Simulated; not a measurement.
**What moves the field gradients of ZrO2 with carbon replacing Zr?**

Cell of run 1: a supercell of ZrO2 (fluorite type, Fm-3m) built from a COD entry (the entry's cell lengths or inner coordinates differ somewhat from later room-temperature determinations), with all atoms left at the host's positions.

Space group Fm-3m (No. 225); a = 10.1400 Å.

| site | Wyckoff | site symmetry | x | y | z |
| --- | --- | --- | --- | --- | --- |
| C | 4a | m-3m | 0.0000 | 0.0000 | 0.0000 |
| Zr2 | 24d | m.mm | 0.2500 | 0.2500 | 0.0000 |
| Zr8 | 4b | m-3m | 0.5000 | 0.5000 | 0.5000 |
| O9 | 32f | .3m | 0.1250 | 0.1250 | 0.1250 |
| O12 | 32f | .3m | 0.6250 | 0.3750 | 0.3750 |

One atom of each set is listed; the run and its k-mesh use a cell of 24 atoms with edges of 7.17, 7.17, 7.17 Å.

Relaxed positions (PBE, cell held):

C (0.0000, 0.0000, 0.0000)
Zr2 (0.2500, 0.2500, 0.0000)
Zr8 (0.5000, 0.5000, 0.5000)
O9 (0.1270, 0.1270, 0.1270)
O12 (0.6242, 0.3758, 0.3758)

All runs are DFT with the program (plane waves and PAW, scalar-relativistic unless spin–orbit coupling is named, Γ-centred meshes, Fermi–Dirac smearing where given) in this cell.

Run 1: PBE, atoms at the host's positions; 420 eV, 3×3×3 k-points, smearing 0.01 eV.
Run 2: PBE, atoms relaxed; 420 eV, 3×3×3 k-points, smearing 0.01 eV.
Run 3: r2SCAN, at the relaxed atoms; 500 eV, 3×3×3 k-points, smearing 0.01 eV.

```tsv
run	Zr2 V_zz (η)	O9 V_zz (η)	O12 V_zz (η)
1	-2.34 (0.48)	5.06 (0.00)	1.06 (0.00)
2	?	?	?
3	-2.34 (0.93)	5.38 (0.00)	0.87 (0.00)
```

V_zz in 10²¹ V/m²; 3 of the 5 sets of like atoms are followed.

(1) Estimate the row of run 2.

Results:

(1) Zr2: -2.42 (0.95); O9: 5.13 (0.00); O12: 0.88 (0.00). It lies nearest to run 3, from whose tensors on these sites it differs by 0.25 at most (largest principal value of the difference, on O9). Taken one at a time, the positions of the atoms (as given or relaxed) move the tensors on these sites by up to 0.63 (largest principal value of the change, on Zr2), the functional (r2SCAN with its higher cutoff) by 0.25 (O9). The defect's own atom has next to no gradient in any run.

The defect repeats with the cell of 24 atoms, so it feels its images: sites between two images don't show the values beside a lone defect, and zeros or small values of η there can come from the images' arrangement. This high-symmetry form of ZrO2 is unstable when cold, to shifts of the oxygen columns, towards the tetragonal form. The symmetry of the cell holds that distortion back, wholly or in part, and it would change the field gradients, the more the larger the distortion. Without spin–orbit coupling (the program notes it for Zr) the gradients can shift by some per cent, and by up to a factor of two, as the program warns. The relaxation keeps the site symmetry m-3m of the start, so the impurity can't leave its site; a distortion that would localise the partly filled state isn't explored. In run 1 the atoms aren't at the calculated equilibrium (largest force 0.39 eV/Å). The cell keeps the host's lattice, at a calculated pressure of 5 GPa in run 2. In runs 1, 2, 3 the defect cell has no gap above 0.1 eV, so the values hang on the smearing and the k-mesh. The run isn't spin-polarised, and a state with spin may lie lower. Runs 2, 3: The symmetry of the start holds C at 2.23 Å from its nearest O, well beyond a usual C–O bond (about 1.4 Å). This is probably a saddle point: let free, the atom would likely move off the site and bind to fewer neighbours, so the values at and beside it aren't those of the real defect.

Cost: 3 timed runs behind this (inputs of 24 atoms) took 8.4 to 21 s of wall time each, on one thread of Intel Xeon 6975P-C (Granite Rapids). Launch command: `dft run input.yaml --threads 1 --pin off --max-ram 3072MiB --backend cpu --events-out ev --progress --plain --runs-dir out`. The machines were shared, so the times are rough. The program was a development build.
